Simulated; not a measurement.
## Which magnetic order does MnPt (P4/mmm) prefer in this cell?

```xyz
4
Lattice="2.8300 0.0000 0.0000 0.0000 2.8300 0.0000 0.0000 0.0000 7.3200" Properties=species:S:1:pos:R:3 pbc="T T T"
Mn    0.0000    0.0000    0.0000
Mn    0.0000    0.0000    3.6600
Pt    1.4150    1.4150    1.8300
Pt    1.4150    1.4150    5.4900
```

The source of the geometry is a structure as deposited in COD, repeated to hold the magnetic orders; atoms and cell stay fixed.

The runs share PBE, 11×11×4 k mesh, Fermi–Dirac smearing of 0.05 eV. PAW means the program on its default frozen-core files; LAPW is all-electron LAPW. Site moments are integrated in spheres about the atoms, whose radii differ between the methods. Start moments of the first PAW run (μB): Mn1 4, Mn2 4.

Energies count from the run that starts all moments parallel. Patterns list the atoms that start with 0.5 μB or more.

```json
{"start": "Mn1↑, Mn2↑", "ΔF PAW (meV/atom)": "0.0", "ΔF LAPW (meV/atom)": "0.0", "largest moment, PAW (μB)": "3.71", "M, PAW (μB/cell)": "8.31", "order at the end, PAW": "kept", "P, PAW (GPa)": "4.0"}
{"start": "Mn1↑, Mn2↓", "ΔF PAW (meV/atom)": "-30.9", "ΔF LAPW (meV/atom)": "-30.8", "largest moment, PAW (μB)": "3.76", "M, PAW (μB/cell)": "0.00", "order at the end, PAW": "kept", "P, PAW (GPa)": "3.8"}
{"start": "no spin polarisation", "ΔF PAW (meV/atom)": "?", "ΔF LAPW (meV/atom)": "–", "largest moment, PAW (μB)": "0.00", "M, PAW (μB/cell)": "0.00", "order at the end, PAW": "–", "P, PAW (GPa)": "-20.5"}
```

Q: Give the missing entry: row "no spin polarisation", column "ΔF PAW (meV/atom)".

A: +458.3.

Q: Map the PAW energies of the orders that kept their pattern on E = −Σ J s_i s_j over ordered pairs, with couplings only between Mn atoms 3.66 Å apart. What J follows?

A: Per Mn atom, ΔE = Σ J·(n_parallel state − n_order), where n is the mean of Σ s_i s_j over a shell: Mn1↑, Mn2↓ has ΔE = -61.7 meV and Δn = 4.0. This gives J(3.66 Å) = -15.43 meV, which fits exactly since there are as many orders as couplings. All other shells are lumped into these numbers, so they are effective couplings.

The lowest of these ends as follows. Site moments (μB): Mn1 3.76, Mn2 -3.76, Pt3 0.00, Pt4 0.00. Cell moment 0.00 μB. Orders of other supercells weren't tried and can lie lower.

The runs typed with the search for lower states off end where their start leads. Spin–orbit coupling is left out although heavy atoms are present. These are results for the start and cell typed. The real compound can order otherwise, in a larger cell, or not at all, since semilocal functionals at zero temperature often overstate magnetism.

Cost: 5 timed runs behind this (inputs of 4 atoms) took 3.6 to 97 s of wall time each (median 9.3 s), on 2 threads of Arm Neoverse V2. Launch command: `dft run input.yaml --threads 2 --pin off --max-ram 6144MiB --backend cpu --events-out ev --progress --plain --runs-dir out`. The hosts were shared with other jobs. The program was a development build.
